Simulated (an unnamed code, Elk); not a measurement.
Core levels of CaPd

```
CELL_PARAMETERS angstrom
3.50569 0.00000 0.00000
0.00000 3.50569 0.00000
0.00000 0.00000 3.50569
ATOMIC_POSITIONS crystal
Ca 0.00000 0.00000 0.00000
Pd 0.50000 0.50000 0.50000
```

Atom numbers follow the list: Ca1, Pd2.

The cell is the one relaxed in the Materials Project (mp-213), not relaxed further here; entries there can be hypothetical.

Spin polarisation is left out, and whether a magnetic state lies lower isn't shown here.

All numbers below come from DFT, PBE, all-electron APW+lo, Dirac cores, scalar-relativistic bands (Elk 11.2.3 with local patches).

Sampling and basis: a Γ-centred 9×9×9 k mesh, Fermi–Dirac smearing of 0.0816 eV, R·Kmax = 8 on the mean sphere radius, lmax = 10, no spin polarisation; local orbitals for empty d or f shells were added to the species files; the unnamed code's LAPW agrees with Elk's plain run of this crystal in finding no gap (where the two part, Elk's levels and gaps are left out).

Levels are Kohn–Sham eigenvalues in eV below the Fermi level. Cores are solved by the Dirac equation on point nuclei, without Breit or QED terms; the bands are scalar-relativistic. These are initial-state values: measured binding energies are usually larger (except deep s levels of the heaviest atoms), while splittings and shifts carry over better.

Ca1 (sphere radius 2.40 bohr, 18.22 e inside): 1s 3942.2, 2s 407.42, 2p1/2 330.26, 2p3/2 326.57
Pd2 (sphere radius 2.60 bohr, 45.08 e inside): 1s 24152.2, 2s 3524.7, 2p1/2 3269.3, 2p3/2 3109.9, 3s 634.66, 3p1/2 533.85, 3p3/2 506.06, 3d3/2 327.64, 3d5/2 322.10

Task: What are the spin–orbit splittings of the core shells of Pd2?

Result: 2p 159.4 eV, 3p 27.8 eV, 3d 5.5 eV.

Wall-clock times with 2 atoms in the input: unnamed code, 28 s on one thread (processor not recorded). The times give a sense of scale. Some hosts were shared, so the times are rough. The unnamed code was a development build.
